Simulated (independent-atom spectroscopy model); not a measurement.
## Data sheet for BaZn₂P₂ from an independent-atom model

Density 5.131 g/cm³ (from a cell in the Crystallography Open Database); formula mass 330 g/mol; mass fractions Ba 41.6 %, Zn 39.6 %, P 18.8 %.

**X-ray fluorescence.** Calculated with the Sherman equation for a thick sample under monochromatic light: primary fluorescence only, ideal detector. Only a fixed set of main lines is modelled (Kα, Kβ; from Sc Lℓ, Lη, Lα, Lβ1-4,6,15, Lγ1-3; from Gd Mα and Mβ, which are rough), and Siegbahn partners within 80 eV are merged at their weighted mean. Lines under 1 keV or 0.3 % are left out.

Conditions: 12 keV photons, incidence 45°, take-off 45° from the surface.

```
energy (keV)  assignment  relative intensity  depth (μm)
       4.465    Ba Lα1,2                 4.7         3.2
       4.827      Ba Lβ1                 3.1         3.7
       4.897    Ba Lβ3,4                 1.4         3.8
       5.157   Ba Lβ2,15                0.97         4.2
       5.531      Ba Lγ1                0.42         3.1
       8.631    Zn Kα1,2               100.0         5.4
       9.572    Zn Kβ1,3                15.8         6.3
```

The depth is the 1/e sampling depth of each line in this geometry.

**Electron mean free paths.** Calculated: TPP-2M for λ, Dirac partial waves of free atoms for elastic scattering, and the effective attenuation length L = λ(1 − 0.738 ω), ω being the single-scattering albedo. The TPP-2M gap parameter is set to 0, which shortens the paths if the solid is an insulator. Both formulas are extrapolated above 2 keV.

TPP-2M valence count per formula unit: 36; free-electron plasmon energy 21.5 eV.

| energy (eV) | inelastic λ (nm) | elastic (nm) | transport (nm) | albedo | attenuation length (nm) |
| --- | --- | --- | --- | --- | --- |
| 100 | 0.501 | 0.358 | 1.03 | 0.328 | 0.380 |
| 200 | 0.667 | 0.475 | 1.41 | 0.321 | 0.509 |
| 500 | 1.18 | 0.737 | 3.02 | 0.281 | 0.937 |
| 700 | 1.50 | 0.885 | 4.36 | 0.256 | 1.22 |
| 989 | 1.95 | 1.08 | 6.59 | 0.228 | 1.62 |
| 3000 | 4.67 | 2.11 | 29.5 | 0.137 | 4.20 |
| 5000 | 7.12 | 2.95 | 62.6 | 0.102 | 6.58 |
| 5050 | 7.18 | 2.97 | 63.6 | 0.101 | 6.64 |

**Photoelectron survey.** Peak areas are calculated for a homogeneous solid (computed cross sections, dipole angular factors, TPP-2M paths, tabulated binding energies of the elements, no chemical shifts). The TPP-2M gap parameter is set to 0, which shortens the paths if the solid is an insulator. The tabulated P 2p energy lies about 5 eV above that of elemental phosphorus, near the values of phosphates. At this photon energy non-dipole terms are ignored and TPP-2M is extrapolated. Listed are full shells bound by more than 14 eV, with kinetic energy above 150 eV and area above 1 % of the strongest (a doublet is listed only if both partners pass the cuts on binding and kinetic energy, and then whole if its stronger partner passes 1 %); Auger lines and the 2s levels of N, O and F are left out, and shallow levels are bands in real solids.

Conditions: photon energy 2984.3 eV, 45° between source and analyser.

| binding energy (eV) | assignment | relative intensity |
| --- | --- | --- |
| 14.8 | Ba 5p3/2 | 2.4 |
| 17.0 | Ba 5p1/2 | 1.3 |
| 30.3 | Ba 5s | 1.4 |
| 88.6 | Zn 3p3/2 | 15.5 |
| 89.9 | Ba 4d5/2 | 13.5 |
| 91.4 | Zn 3p1/2 | 8.2 |
| 92.6 | Ba 4d3/2 | 9.5 |
| 135.3 | P 2p3/2 | 4.3 |
| 136.2 | P 2p1/2 | 2.2 |
| 139.8 | Zn 3s | 12.0 |
| 178.6 | Ba 4p3/2 | 16.2 |
| 189.3 | P 2s | 10.3 |
| 192.0 | Ba 4p1/2 | 8.6 |
| 253.5 | Ba 4s | 7.2 |
| 780.5 | Ba 3d5/2 | 68.9 |
| 795.7 | Ba 3d3/2 | 48.1 |
| 1021.8 | Zn 2p3/2 | 100.0 |
| 1044.9 | Zn 2p1/2 | 52.5 |
| 1063.0 | Ba 3p3/2 | 58.9 |
| 1137.0 | Ba 3p1/2 | 29.8 |
| 1196.2 | Zn 2s | 53.6 |
| 1293.0 | Ba 3s | 20.0 |
| 2145.5 | P 1s | 68.9 |
